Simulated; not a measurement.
**What DFT gives for TaSiRh**

```
Si Ta Rh
1.0
     6.28414    0.00000    0.00000
     0.00000    3.69882    0.00000
     0.00000    0.00000    7.20416
Si Ta Rh
4 4 4
Cartesian
  4.8941 0.9247 4.5710
  4.5321 2.7741 0.9690
  1.7520 0.9247 6.2352
  1.3901 2.7741 2.6331
  0.1653 0.9247 1.2449
  2.9768 2.7741 4.8470
  3.3073 0.9247 2.3572
  6.1189 2.7741 5.9593
  0.9257 0.9247 4.0768
  2.2164 2.7741 0.4748
  4.0677 0.9247 6.7294
  5.3585 2.7741 3.1273
```

Single point with r2SCAN, no spin polarisation. Cutoff 500 eV, PAW datasets, 4×7×4 Γ-centred k mesh, gaussian filling (width 0.0195 eV).

Is it stable against the elements?

-0.85 eV an atom against the elements' usual phases (free molecules for gases, crystals otherwise, with no correction for O₂ or N₂), so it is bound against them; other compounds may still compete. Relaxing would lower it.

What happens at the Fermi level?

It is a metal, with about 1.9 states/eV a cell as the mean within 0.25 eV of the Fermi level, mostly Ta d (51 %) and Rh d (35 %).

Which element gives electrons and which takes them?

Bader charges in e: Ta +1.30, Si +0.01, Rh -1.31. In the mean Ta gives up most and Rh takes most.

Which atom feels the largest force, and which way?

The largest is on Si1 (and as large on other atoms): 1.47 eV/Å, components (-0.88, 0.00, -1.18). It makes 123° with the line to a nearest neighbour, Rh11 at 2.31 Å.

Origin: a database entry at a rescaled volume. Caveats: atoms or cell far from equilibrium.

Cost: the run behind this (12 atoms in its input) took 4.2 min on one thread (processor not recorded). The program was a development build.
